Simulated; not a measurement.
**AlP: enthalpy against pressure**

AlP, P6_3mc, a = 3.888 Å, c = 6.381 Å. This isn't the usual stable structure of the compound. The program: PBE, PAW, 420 eV, Γ-centred 9×9×4 mesh on 4 atoms, Gaussian smearing 0.02 eV; no spin polarisation. Cell and atoms are relaxed at each pressure, and no other structure is tried, so the rows at high pressure may lie past a change of phase. y is the enthalpy over the state at zero pressure; there V0 = 20.880 Å³/atom. The pressures are the targets, met within 0.07 GPa.

```
P (GPa) y (eV/atom)
   -1.0      -0.1312
    0.0       0.0000
    1.0       0.1296
    4.0       0.5097
   12.0            ?
   25.0       2.9161
   50.0       5.4208
   90.0       8.9537
```

**Question.** Fit y = c1 P + c2 P² + c3 P³ to the other rows, say what c1 and c2 mean, and predict the missing value.

**Answer.** Least squares on the rows shown. y = 0.12737 P − 0.00046695 P² + 1.7458×10⁻⁶ P³. Since dH/dP = V, c1 is V0: 0.12737 eV/GPa × 160.2 = 20.405 Å³ against 20.880; c2 = −V0/(2B0) gives B0 = 136 GPa, where a Birch–Murnaghan fit to the volumes of the same runs (not shown) gives 83 GPa: a cubic over this range folds the higher terms into c2. Above P = −c2/(3 c3) = 89 GPa the cubic's slope, the volume, would rise with pressure, so the form fails there. At P = 12.0 the fit asked for gives 1.4642 eV/atom. The run gave 1.4715 eV/atom, so the fit is 0.0073 eV/atom too low, within twice the rms miss on the fitted rows (0.0039 eV/atom).

Where the gap has closed, the smearing of 0.02 eV or less is narrow for a metal on this mesh. The mesh isn't the same in all rows (9×9×4, 9×9×6).

Cost: 14 of the runs behind this (inputs of 4 atoms) took 3.8 to 23 s of wall time each (median 5.7 s), on 1 to 2 threads of Arm Neoverse V1 or Intel Xeon 6975P-C (Granite Rapids). Of these: PBE cell relaxation, 10 s on 2 threads. Launch command of the longest: `dft run input.yaml --threads 1 --pin off --max-ram 2560MiB --backend cpu --events-out ev --progress --plain --runs-dir out`. The hosts were shared, and the program was a development build.
